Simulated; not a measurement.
# Ir: relaxing cell and atoms

The task, for Ir: one run (relaxing cell and atoms).

Computed with an electronic-structure code (DFT PBE, scalar-relativistic, plane waves, PAW, unless a step's input says otherwise).

**Experimental background.**

Iridium (fcc metal, Fm-3m): electronic spectra and dielectric response

Iridium is a face-centred cubic metal held together largely by a broad, partly filled 5d band that crosses the Fermi level, so its low-energy optical response joins free-carrier and interband parts. Reflectivity of a sputtered polycrystalline film on oxidised silicon at room temperature, analysed by Kramers–Kronig transformation and Drude–Lorentz fitting, gives a bound-charge dielectric constant at zero frequency of 48 ± 10 [3]. This excludes the Drude term and corresponds to the interband part of a calculated response. Because the crystal is cubic, the film gives the same optical information as a single crystal [3]. The interband absorption peaks include those at 1.0, 1.9, 3.1 and 4.2 eV; they are assigned to transitions from occupied to empty 5d bands with the help of a calculated density of states [3].

Valence-band photoemission on iridium powder places the d-band centre at −3.99 eV relative to the Fermi level [4]. The spectrum samples occupied states only, so a centre taken over the whole d band would lie higher.

The empty 5d states appear at the L₃ edge. The fitted white-line maximum of a powder at room temperature is at 11218.1 ± 0.1 eV [1], while the first derivative for a metal foil gives a threshold of 11215.8 eV [2]. The two mark different points of the edge and need not coincide.

For the metallic component of the 4f₇/₂ and 4f₅/₂ core levels, photoemission gives about 61.0 and 64.0 eV in an anodised Ir(Ni) film on glassy carbon [5], and 60.8 and 63.8 eV in a partly oxidised film grown by atomic layer deposition on NiO/Ni/ZrO₂/n-Si [6]. The spin-orbit splitting is 3.0 eV in both.

Sources

[1] "Spin-Orbit Coupling in Iridium-Based 5d Compounds Probed by X-ray Absorption Spectroscopy" (2012, arXiv:1205.6540)
[2] "Iridium Single Atoms to Nanoparticles: Nurturing the Local Synergy with Cobalt‐Oxide Supported Palladium Nanoparticles for Oxygen Reduction Reaction" (2024, doi:10.1002/advs.202404076)
[3] "Dielectric constants of Ir, Ru, Pt, and IrO2: Contributions from bound charges" (2006, arXiv:cond-mat/0607027)
[4] "Sub-10-nm-sized Au@AuxIr1−x metal-core/alloy-shell nanoparticles as highly durable catalysts for acidic water splitting" (2024, doi:10.1093/nsr/nwae056)
[5] "Oxygen Evolution Reaction at IrO2/Ir(Ni) Film Electrodes Prepared by Galvanic Replacement and Anodization: Effect of Precursor Ni Film Thickness" (2019, doi:10.3390/molecules24112095)
[6] "Atomically dispersed iridium catalysts on silicon photoanode for efficient photoelectrochemical water splitting" (2023, doi:10.1038/s41467-023-36335-0)

Compared below:

From “Phase stability and electronic structure of iridium metal at the megabar range”, 2019, pmc:6586894, for a powder of Ir: lattice constant a 3.837 ± 0.001 Å.

The runs below are set against these values where they give the same quantity.

## Step 1: Starting point

Symmetry: Fm-3m, No. 225, cubic system. The conventional cell has a = 3.840 Å, b = 3.840 Å, c = 3.840 Å, α = 90.00°, β = 90.00°, γ = 90.00°. Ir (site symmetry m-3m) is surrounded by 12 Ir at 2.72 Å.

As a file:

```
CELL_PARAMETERS angstrom
0.00000 1.92000 1.92000
1.92000 0.00000 1.92000
1.92000 1.92000 0.00000
ATOMIC_POSITIONS crystal
Ir 0.00000 0.00000 0.00000
```

## Step 2: Relaxing cell and atoms: Ir, no spin

Contents of input.yaml:

```yaml
crystal:
  lattice:
    - [0.0, 1.92, 1.92]
    - [1.92, 0.0, 1.92]
    - [1.92, 1.92, 0.0]
  atoms:
    - { symbol: Ir, position: [0.0, 0.0, 0.0] }
scf:
  occupations: { method: gaussian, width: 0.1 }
output:
  forces: true
  stress: true
  eigenvalues: true
  write_density: true
  write_potential: true
  elf: true
  volumetric_format: npy
kpoints:
  mp_grid: { grid: [48, 48, 48] }
hamiltonian:
  xc: pbe
relax:
  f_tol: 0.003
  max_steps: 60
  cell: { stress_tol: 0.02 }
```

On the command line:

```bash
$ dft run input.yaml --threads 8 --pin off --max-ram 24576MiB --backend cpu --events-out ev --progress --plain --runs-dir out
```

Standard output:

```text
Warning: RAYON_NUM_THREADS=8 ignored (pool sized by the plan → 8); use --threads N
Engine: dft, x86_64-unknown-linux-gnu
Pseudopotentials: kind: paw
Pseudopotential: Ir, paw, valence charge 17, recommended cutoff 420 eV (normal), Ir.paw
Functional definition: PBE
  parameter kappa = 0.804
  parameter beta = 0.06672455060314922
  exchange = pbe_x(kappa = kappa, mu = beta*pi^2/3)
  correlation = pbe_c(beta = beta)
Crystal: 1 atoms, lattice volume = 14.156 Å³
Basis set: ecut = 420 eV, 283 PW (Γ), exchange–correlation on 40×40×40 points (8 copies of the dense FFT grid, shifted against one another)
Bands: 13, of which v1, the nominal top of the filled ones, is band 9 counted from 1 (8 counted from 0)
Symmetry: 48 space group operations
Space group: Fm-3m (ITA 225), of the structure as read, at distance tolerance 2.4e-5 Å
k-points: 2769 of 110592
Non-local potential: Ir, projectors of the file, l = 0: 3, l = 1: 2, l = 2: 2, l = 3: 1
PAW form: soft (Blöchl's): semilocal exchange-correlation on the pseudo side does not see the compensation charge
PAW one-centre angular grid: Ir, 590 points (default); XC on 64 Gauss nodes
Initial density: superposition of atomic densities (neutral atoms: chi_scale 0, normalization atom), corrected by the library's trained network
Initial wavefunctions: pseudopotential atomic-orbital guess
Functional: x = pbe(κ = 0.804, μ = 0.2195149727645171), c = pbe(β = 0.06672455060314922)
SCF iter   1: F=—  HF=-11935.301851 eV  |F-HF|=—  |Δ(HF+E_count)|=         —  Δρ=3.99e-3  dr2=3.13e-4  ethr=1.77e-3  ⟨swp⟩=5.0  Hψ=181522  notcnv=0
preconditioner: auto → none  [metal: Δε(μ)=0.002 eV  Ē_g=14.221 eV  σ=0.100 eV  W_gap=0.01  n_scr=0 (ndim 8)  ℏωp=29.6 eV  f_vac=0.000  D(μ)=0.87/eV (n_scr^D=14)]
SCF iter   2: F=—  HF=-11935.302483 eV  |F-HF|=—  |Δ(HF+E_count)|=   6.32e-4  Δρ=2.06e-3  dr2=8.50e-5  ethr=1.84e-6  ⟨swp⟩=2.3  Hψ=74574  notcnv=0
SCF iter   3: F=—  HF=-11935.302780 eV  |F-HF|=—  |Δ(HF+E_count)|=   2.97e-4  Δρ=4.78e-4  dr2=2.71e-5  ethr=5.00e-7  ⟨swp⟩=2.0  Hψ=47616  notcnv=0
SCF iter   4: F=—  HF=-11935.302774 eV  |F-HF|=—  |Δ(HF+E_count)|=   6.22e-6  Δρ=9.44e-5  dr2=1.04e-6  ethr=1.60e-7  ⟨swp⟩=2.4  Hψ=49447  notcnv=0
iter 5 did not close the SCF: its close was put off for the readings that it lacked (scf_convergence_deferred on its scf_iter line)
SCF iter   5: F=-11935.302773 eV  HF=-11935.302773 eV  |F-HF|=2.58e-8  |Δ(HF+E_count)|=   3.04e-7  Δρ=2.73e-5  dr2=6.07e-8  ethr=6.12e-9  ⟨swp⟩=2.4  Hψ=45814  notcnv=0
SCF iter   6: F=-11935.302773 eV  HF=-11935.302773 eV  |F-HF|=1.09e-11  |Δ(HF+E_count)|=   1.15e-8  Δρ=7.52e-7  dr2=2.91e-11  ethr=3.57e-10  ⟨swp⟩=6.3  Hψ=188783  notcnv=0
SCF 1 converged in 6 iterations: F = -11935.302773 eV  dr2 = 2.91e-11
relax step   1: F+E_penalty+E_count = -11935.30277344 eV  Δ(F+E_penalty+E_count) = +0.000e0 eV  max|allowed force component| = 0.000e0 eV/Å  Δτ_max = 0.0000 Å  P = +8.811 GPa  Ω = 14.156 Å³  (6 SCF iters, dr2 threshold 1.00e-7 eV, accepted)
Crystal: 1 atoms, lattice volume = 15.105 Å³
Initial density: handed on by an earlier stage of this run
Initial wavefunctions: those handed on with the density
iter 1 solved again at ethr=5.31e-6 eV; its pass at ethr=3.10e-3 eV (dr2=9.03e-4 eV) is discarded
SCF iter   1: F=—  HF=-11935.286247 eV  |F-HF|=—  |Δ(HF+E_count)|=         —  Δρ=3.03e-3  dr2=9.37e-4  ethr=5.31e-6  ⟨swp⟩=1.0  Hψ=258454  notcnv=0
preconditioner: auto → none  [metal: Δε(μ)=0.007 eV  Ē_g=13.461 eV  σ=0.100 eV  W_gap=0.04  n_scr=8 (ndim 8)  ℏωp=28.7 eV  f_vac=0.000  D(μ)=0.98/eV (n_scr^D=14)]
SCF iter   2: F=—  HF=-11935.286106 eV  |F-HF|=—  |Δ(HF+E_count)|=   1.41e-4  Δρ=1.25e-3  dr2=6.56e-5  ethr=5.31e-6  ⟨swp⟩=2.1  Hψ=48140  notcnv=0
SCF iter   3: F=—  HF=-11935.286132 eV  |F-HF|=—  |Δ(HF+E_count)|=   2.54e-5  Δρ=5.72e-4  dr2=1.34e-5  ethr=3.86e-7  ⟨swp⟩=1.6  Hψ=47272  notcnv=0
SCF iter   4: F=-11935.286142 eV  HF=-11935.286142 eV  |F-HF|=8.10e-9  |Δ(HF+E_count)|=   1.03e-5  Δρ=2.63e-5  dr2=3.13e-8  ethr=5.88e-10  ⟨swp⟩=7.0  Hψ=231424  notcnv=0
SCF 2 converged in 4 iterations: F = -11935.286142 eV  dr2 = 3.13e-8
relax step   2: F+E_penalty+E_count = -11935.28614210 eV  Δ(F+E_penalty+E_count) = +1.663e-2 eV  max|allowed force component| = 0.000e0 eV/Å  Δτ_max = 0.0000 Å  P = -12.823 GPa  Ω = 15.105 Å³  energy of the carried Pulay correction = -5.013e-4 eV  (4 SCF iters, dr2 threshold 1.00e-7 eV, rejected (line search))
Crystal: 1 atoms, lattice volume = 14.527 Å³
iter 1 solved again at ethr=2.83e-6 eV; its pass at ethr=3.10e-3 eV (dr2=4.81e-4 eV) is discarded
SCF iter   1: F=—  HF=-11935.311748 eV  |F-HF|=—  |Δ(HF+E_count)|=         —  Δρ=1.87e-3  dr2=3.44e-4  ethr=2.83e-6  ⟨swp⟩=1.2  Hψ=238276  notcnv=0
preconditioner: auto → none  [metal: Δε(μ)=0.002 eV  Ē_g=13.908 eV  σ=0.100 eV  W_gap=0.01  n_scr=0 (ndim 8)  ℏωp=29.2 eV  f_vac=0.000  D(μ)=0.91/eV (n_scr^D=14)]
SCF iter   2: F=—  HF=-11935.311681 eV  |F-HF|=—  |Δ(HF+E_count)|=   6.70e-5  Δρ=7.33e-4  dr2=2.09e-5  ethr=2.02e-6  ⟨swp⟩=2.1  Hψ=48118  notcnv=0
SCF iter   3: F=—  HF=-11935.311686 eV  |F-HF|=—  |Δ(HF+E_count)|=   5.07e-6  Δρ=3.35e-4  dr2=4.28e-6  ethr=1.23e-7  ⟨swp⟩=1.2  Hψ=39915  notcnv=0
SCF iter   4: F=—  HF=-11935.311692 eV  |F-HF|=—  |Δ(HF+E_count)|=   6.23e-6  Δρ=1.48e-5  dr2=1.11e-8  ethr=2.52e-8  ⟨swp⟩=1.9  Hψ=46969  notcnv=0
SCF iter   5: F=—  HF=-11935.311692 eV  |F-HF|=—  |Δ(HF+E_count)|=   4.03e-7  Δρ=1.15e-6  dr2=1.42e-10  ethr=6.51e-11  ⟨swp⟩=2.3  Hψ=57302  notcnv=0
SCF iter   6: F=-11935.311692 eV  HF=-11935.311692 eV  |F-HF|=3.64e-12  |Δ(HF+E_count)|=  3.82e-11  Δρ=8.55e-8  dr2=5.85e-13  ethr=1.00e-12  ⟨swp⟩=3.4  Hψ=153449  notcnv=0
SCF 3 converged in 6 iterations: F = -11935.311692 eV  dr2 = 5.85e-13
relax step   3: F+E_penalty+E_count = -11935.31169227 eV  Δ(F+E_penalty+E_count) = -8.919e-3 eV  max|allowed force component| = 0.000e0 eV/Å  Δτ_max = 0.0000 Å  P = -0.703 GPa  Ω = 14.527 Å³  energy of the carried Pulay correction = -2.003e-4 eV  (6 SCF iters, accepted)
[... 6 lines left out ...]
relax step   4: F+E_penalty+E_count = -11935.31177195 eV  Δ(F+E_penalty+E_count) = -7.968e-5 eV  max|allowed force component| = 0.000e0 eV/Å  Δτ_max = 0.0000 Å  P = -0.033 GPa  Ω = 14.499 Å³  energy of the carried Pulay correction = -1.853e-4 eV  (2 SCF iters, dr2 threshold 1.00e-7 eV, accepted)
[... 7 lines left out ...]
relax step   5: F+E_penalty+E_count = -11935.31177284 eV  Δ(F+E_penalty+E_count) = -8.935e-7 eV  max|allowed force component| = 0.000e0 eV/Å  Δτ_max = 0.0000 Å  P = -0.000 GPa  Ω = 14.498 Å³  energy of the carried Pulay correction = -1.846e-4 eV  (3 SCF iters, dr2 threshold 2.76e-9 eV, accepted)
[... 8 lines left out ...]
relax step   6: F+E_penalty+E_count = -11935.31193414 eV  Δ(F+E_penalty+E_count) = -1.613e-4 eV  max|allowed force component| = 0.000e0 eV/Å  Δτ_max = 0.0000 Å  P = -0.023 GPa  Ω = 14.498 Å³  stress off target by 2.26e-2 GPa  SCF on the basis re-selected at this cell (its energy is not comparable with the rows above)  (5 SCF iters)
[... 6 lines left out ...]
relax step   7: F+E_penalty+E_count = -11935.31193469 eV  Δ(F+E_penalty+E_count) = -5.532e-7 eV  max|allowed force component| = 0.000e0 eV/Å  Δτ_max = 0.0000 Å  P = +0.000 GPa  Ω = 14.497 Å³  energy of the carried Pulay correction = +4.863e-7 eV  (2 SCF iters, dr2 threshold 1.28e-9 eV, accepted)
iter 1 solved again at ethr=4.25e-8 eV; its pass at ethr=3.10e-3 eV (dr2=7.23e-6 eV) is discarded
SCF iter   1: F=—  HF=-11935.311934 eV  |F-HF|=—  |Δ(HF+E_count)|=         —  Δρ=1.18e-6  dr2=5.83e-11  ethr=4.25e-8  ⟨swp⟩=3.0  Hψ=275066  notcnv=0
eigensolver tolerance schedule: the retry pair's looser diagonalisation over-reported the residual by 123953.84 of it (diagonalisation noise at an unbounded share of the residual, at the tolerance the schedule requests for it); recorded, not acted on — ethr = c·dr2/N_el stays at c = 1.0e-1
SCF iter   2: F=—  HF=-11935.311934 eV  |F-HF|=—  |Δ(HF+E_count)|=   2.00e-7  Δρ=7.38e-7  dr2=2.27e-11  ethr=1.00e-12  ⟨swp⟩=3.1  Hψ=70722  notcnv=0
SCF iter   3: F=—  HF=-11935.311934 eV  |F-HF|=—  |Δ(HF+E_count)|=  2.18e-11  Δρ=4.44e-7  dr2=2.36e-11  ethr=1.00e-12  ⟨swp⟩=2.0  Hψ=56102  notcnv=0
SCF iter   4: F=-11935.311934 eV  HF=-11935.311934 eV  |F-HF|=3.64e-12  |Δ(HF+E_count)|=  7.28e-12  Δρ=1.12e-7  dr2=1.11e-12  ethr=1.00e-12  ⟨swp⟩=4.0  Hψ=140665  notcnv=0
SCF 8 converged in 4 iterations: F = -11935.311934 eV  dr2 = 1.11e-12
relax step   8: F+E_penalty+E_count = -11935.31193429 eV  Δ(F+E_penalty+E_count) = +4.045e-7 eV  max|allowed force component| = 0.000e0 eV/Å  Δτ_max = 0.0000 Å  P = +0.000 GPa  Ω = 14.497 Å³  stress off target by 3.55e-4 GPa  SCF on the basis re-selected at this cell (its energy is not comparable with the rows above)  (4 SCF iters)
basis re-selected at this cell: Δ(F+E_penalty+E_count) = +4.045e-7 eV, ΔP = +0.000 GPa vs the last step (what re-selecting the basis moved, of the pressure what is left beyond the Pulay correction that the steps carried, after the strain that the cell walked since its last selection, with what the two solves' SCF thresholds leave and, on support functions, any second-order correction that the steps lacked; it is no measure of the basis error at this ecutwfc). This SCF's stress stands 3.55e-4 GPa from its target on what of the cell is left free (relax.cell.stress_tol is 2.00e-2 GPa) and its largest allowed force component is 0.00e0 eV/Å (relax.f_tol is 3.00e-3 eV/Å): within both
SCF converged after 4 iterations
Free energy (F): -11935.311934 eV
Harris-Foulkes:  -11935.311934 eV  (|F-HF|=3.64e-12)
Internal energy: -11935.307406 eV  (E = F + TS)
E sigma→0 (E₀):  -11935.309670 eV
Entropy (-TS):   -0.004528 eV (-4.528 meV/atom)
Fermi energy:    25.026050 eV
--- Per-component energies (eV) ---
  E_band       = -93.851150
  E_kinetic    = 622.417828
  E_local      = -1091.633001  (includes V_loc(G=0)·N_el)
  E_nonlocal   = 72.517750
  E_hartree    = 417.262848
  E_xc         = -267.837775
  E_vxc        = -299.923870  (∫ρ·V_xc dr)
  E_paw        = -9223.321027  (= ΣΔE_a)
  E_vpaw       = -231.755646  (= ΣTr[D̂ρ^β])
  E_aug_tail   = 0.000054  (compensation charges beyond the density's cutoff)
  E_ewald      = -2464.714083
  E_smearing   = -0.004528  (= −TS)
  E_closure    = -0.000000  (closes the sum)
  Σ components = -11935.311934   (vs F -11935.311934, Δ=0.00e0)
--- Forces (eV/Å), atoms counted from 1 ---
  atom   1  Ir    -0.00000000     0.00000000     0.00000000
  max |Σ_I F_I| component: 6.57e-32 eV/Å
--- Stress (GPa, compression-positive) ---
        0.000355      -0.000000      -0.000000
       -0.000000       0.000355      -0.000000
       -0.000000      -0.000000       0.000355
  P = ⅓ Tr σ = 0.0004 GPa (0.004 kbar)
--- Band table (eV; the first three rows and the last of 2769) ---
  k-point 0: bands = ["-67.7599", "-24.2664", "-24.2664", "-24.2664", "14.1769", "21.2968", "21.2968", "21.2968", "23.8885", "23.8885", "38.7163", "44.0926", "44.0926"]
  k-point 1: bands = ["-67.7596", "-24.2696", "-24.2668", "-24.2668", "14.1960", "21.2864", "21.3052", "21.3052", "23.8829", "23.8829", "38.7494", "43.9900", "44.1241"]
  k-point 2: bands = ["-67.7589", "-24.2792", "-24.2681", "-24.2681", "14.2530", "21.2558", "21.3298", "21.3298", "23.8667", "23.8667", "38.8476", "43.7075", "44.2180"]
  k-point 2768: bands = ["-67.6816", "-24.7451", "-24.7451", "-24.5422", "19.0007", "20.3321", "20.3321", "23.3047", "26.4747", "32.9778", "33.9025", "33.9025", "38.0674"]
--- Relaxed structure (6 steps of the walk, 5 accepted, 2 SCFs on fresh bases) ---
  F+E_penalty+E_count = -11935.31193429 eV   max|allowed force component| = 0.000e0 eV/Å   (the final SCF, on the basis selected at the relaxed cell)
  cell:  # Å, volume = 14.4970 Å³
    - [-9.74788458246334e-34, 1.9353048277055183, 1.9353048277055183]
    - [1.9353048277055183, 5.0928840582701515e-34, 1.9353048277055183]
    - [1.9353048277055183, 1.9353048277055183, -4.076795221241561e-34]
  atoms:
    - { symbol: Ir, position: [0.0, 0.0, 0.0] }
```

It took 31 s on 8 threads of AMD EPYC 7R13 (Zen 3), shared host; peak memory 0.95 GiB.

Relaxation path:

| step | energy from step 1 (eV/cell) | largest force component (eV/Å) | pressure (GPa) | volume (Å³) |
| --- | --- | --- | --- | --- |
| 1 | 0.0000 | 0.0000 | 8.81 | 14.16 |
| 2 | 0.0166 | 0.0000 | -12.82 | 15.10 |
| 3 | -0.0089 | 0.0000 | -0.70 | 14.53 |
| 4 | -0.0090 | 0.0000 | -0.03 | 14.50 |
| 5 | -0.0090 | 0.0000 | 0.00 | 14.50 |
| 6 | -0.0092 | 0.0000 | -0.02 | 14.50 |
| 7 | -0.0092 | 0.0000 | 0.00 | 14.50 |
| 8 | -0.0092 | 0.0000 | 0.00 | 14.50 |

Step 1 is the start. Steps 6, 8 each repeat the geometry before them on a plane-wave basis chosen anew, so the energy can jump there without any move. Step 2 was tried and not accepted.

Lengths and angles in the start's conventional setting:

|  | before | after | change |
| --- | --- | --- | --- |
| a (Å) | 3.840 | 3.871 | +0.8 % |
| b (Å) | 3.840 | 3.871 | +0.8 % |
| c (Å) | 3.840 | 3.871 | +0.8 % |
| volume (Å³/atom) | 14.16 | 14.50 | +2.4 % |
| shortest distance (Å) | 2.715 | 2.737 | +0.8 % |
| space group (0.01 Å) | Fm-3m | Fm-3m | same |

The run keeps the 48 symmetry operations of the start, so it could not have lowered the symmetry.

The maps below are laid out on this run's own conventional cell (a, b, c = 3.871, 3.871, 3.871 Å).

Density in a lattice plane of the grid's cell (edges 3.87 and 3.87 Å, at 0.000 of the third edge), which holds Ir.

Values in e/Å³, 12 rows by 12 columns:
```
8.38 6.83 3.07 0.74 0.33 0.22 0.20 0.22 0.33 0.74 3.08 6.82
4.35 3.07 1.28 0.52 0.36 0.33 0.34 0.33 0.36 0.52 1.28 3.08
0.93 0.74 0.52 0.43 0.52 0.74 0.93 0.74 0.52 0.43 0.52 0.74
0.34 0.33 0.36 0.52 1.28 3.07 4.35 3.08 1.28 0.52 0.36 0.33
0.20 0.22 0.33 0.74 3.07 6.83 8.38 6.82 3.08 0.74 0.33 0.22
0.17 0.20 0.34 0.93 4.35 8.38 8.91 8.38 4.35 0.93 0.34 0.20
0.20 0.22 0.33 0.74 3.08 6.82 8.38 6.83 3.07 0.74 0.33 0.22
0.34 0.33 0.36 0.52 1.28 3.08 4.35 3.07 1.28 0.52 0.36 0.33
0.93 0.74 0.52 0.43 0.52 0.74 0.93 0.74 0.52 0.43 0.52 0.74
4.35 3.08 1.28 0.52 0.36 0.33 0.34 0.33 0.36 0.52 1.28 3.07
8.38 6.82 3.08 0.74 0.33 0.22 0.20 0.22 0.33 0.74 3.07 6.83
8.91 8.38 4.35 0.93 0.34 0.20 0.17 0.20 0.34 0.93 4.35 8.38
```
Columns run along the first of these edges and rows up along the second, over one cell in 12 and 12 even steps from the bottom left corner. Atoms in the plane (fractional): Ir at (0.00, 0.00), Ir at (0.50, 0.50).

ELF in the same plane.

Values, 12 rows by 12 columns:
```
0.58 0.66 0.57 0.31 0.25 0.20 0.17 0.20 0.25 0.31 0.57 0.66
0.66 0.57 0.38 0.30 0.30 0.25 0.24 0.25 0.30 0.30 0.38 0.57
0.37 0.31 0.30 0.36 0.30 0.31 0.37 0.31 0.30 0.36 0.30 0.31
0.24 0.25 0.30 0.30 0.38 0.57 0.66 0.57 0.38 0.30 0.30 0.25
0.17 0.20 0.25 0.31 0.57 0.66 0.58 0.66 0.57 0.31 0.25 0.20
0.14 0.17 0.24 0.37 0.66 0.58 0.27 0.58 0.66 0.37 0.24 0.17
0.17 0.20 0.25 0.31 0.57 0.66 0.58 0.66 0.57 0.31 0.25 0.20
0.24 0.25 0.30 0.30 0.38 0.57 0.66 0.57 0.38 0.30 0.30 0.25
0.37 0.31 0.30 0.36 0.30 0.31 0.37 0.31 0.30 0.36 0.30 0.31
0.66 0.57 0.38 0.30 0.30 0.25 0.24 0.25 0.30 0.30 0.38 0.57
0.58 0.66 0.57 0.31 0.25 0.20 0.17 0.20 0.25 0.31 0.57 0.66
0.27 0.58 0.66 0.37 0.24 0.17 0.14 0.17 0.24 0.37 0.66 0.58
```
Columns run along the first of these edges and rows up along the second, over one cell in 12 and 12 even steps from the bottom left corner. Atoms in the plane (fractional): Ir at (0.00, 0.00), Ir at (0.50, 0.50).

Both are smooth fields of the valence electrons: close to the nuclei they are not physical.

## Step 3: Summary of results

| step | volume (Å³/atom) | pressure (GPa) | energy (eV) | gap on the mesh (eV) | time |
| --- | --- | --- | --- | --- | --- |
| 2 | 14.50 | 0.0 | -11935.310 | 0.00 | 31 s |

```
                           quantity                                                                      value
relaxed cell, step 2 (conventional)  a = 3.871 Å, b = 3.871 Å, c = 3.871 Å, α = 90.00°, β = 90.00°, γ = 90.00°
```

What this shows: Against the measured lattice constant a of Ir, 3.837 Å (powder; “Phase stability and electronic structure of iridium metal at the megabar range”, 2019, pmc:6586894), the calculated 3.871 Å is off by +0.9 %. 2 values of this kind are on record in papers (3.837 to 3.838 Å); this one was drawn at random among those near their median, those with a stated uncertainty first. That is the cell relaxed with PBE, without thermal expansion or zero-point motion. Spin-orbit coupling is left out for Ir.
